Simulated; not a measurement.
# WO3: the cost of one run

Program: an electronic-structure code. Level of theory: DFT, r2SCAN, no spin polarisation, plane waves, PAW. These are calculated values, not measurements.

### Step 1. Geometry

Symmetry: P4/nmm, No. 129, tetragonal system. The conventional cell has a = 5.632 Å, b = 5.632 Å, c = 3.795 Å, α = 90.00°, β = 90.00°, γ = 90.00°. O (site symmetry 4mm) has 2 W at 1.70 to 2.09 Å as nearest neighbours. W (site symmetry 4mm) has 6 O at 1.70 to 2.09 Å as nearest neighbours. Around O (site symmetry 2/m) lie 2 W at 2.01 Å.

Its coordinates follow in the input file.

It starts from an earlier solution of the starting cell (checkpoint.read).

### Step 2. The relaxation

input.yaml reads:

```yaml
crystal:
  lattice:
    - [5.63203896, 0.0, 0.0]
    - [0.0, 5.63203896, 0.0]
    - [0.0, 0.0, 3.79488771]
  atoms:
    - { symbol: O, position: [0.25, 0.25, 0.478] }
    - { symbol: O, position: [0.75, 0.75, 0.522] }
    - { symbol: W, position: [0.25, 0.25, 0.9271] }
    - { symbol: W, position: [0.75, 0.75, 0.0729] }
    - { symbol: O, position: [0.0, 0.0, 0.0] }
    - { symbol: O, position: [0.5, 0.0, 0.0] }
    - { symbol: O, position: [0.5, 0.5, 0.0] }
    - { symbol: O, position: [0.0, 0.5, 0.0] }
  symmetry: { tolerance: 0.0003 }
kpoints:
  mp_grid: { grid: [5, 5, 7], shift: [0, 0, 0] }
magnetization:
  spin_polarized: false
scf:
  occupations: { method: fermi_dirac, width: 0.0734 }
  lower_state_search: "off"
hamiltonian:
  pseudopotentials: { kind: paw }
  xc: r2scan
basis:
  ecutwfc: 500
  fft_grid_basis: typed
relax:
  max_steps: 60
  cell: { p_target: 20.0 }
output:
  forces: true
  stress: true
  eigenvalues: true
  bader: true
  populations: true
  elf: true
  write_potential: true
  volumetric_format: npy
  dos:
    e_range: [-12, 8]
    de: 0.05
    projected: { site_lists: { O: [O], W: [W] } }
checkpoint:
  read: saved_state
```

On the command line:

```bash
$ dft run input.yaml --threads 2 --pin off --max-ram 3584MiB --backend cpu --events-out ev --progress --plain --runs-dir out
```

Q: Estimate wall time and peak memory on 2 threads of Arm Neoverse V1, shared host.

About 2.8 min, with a peak of 0.71 GiB.
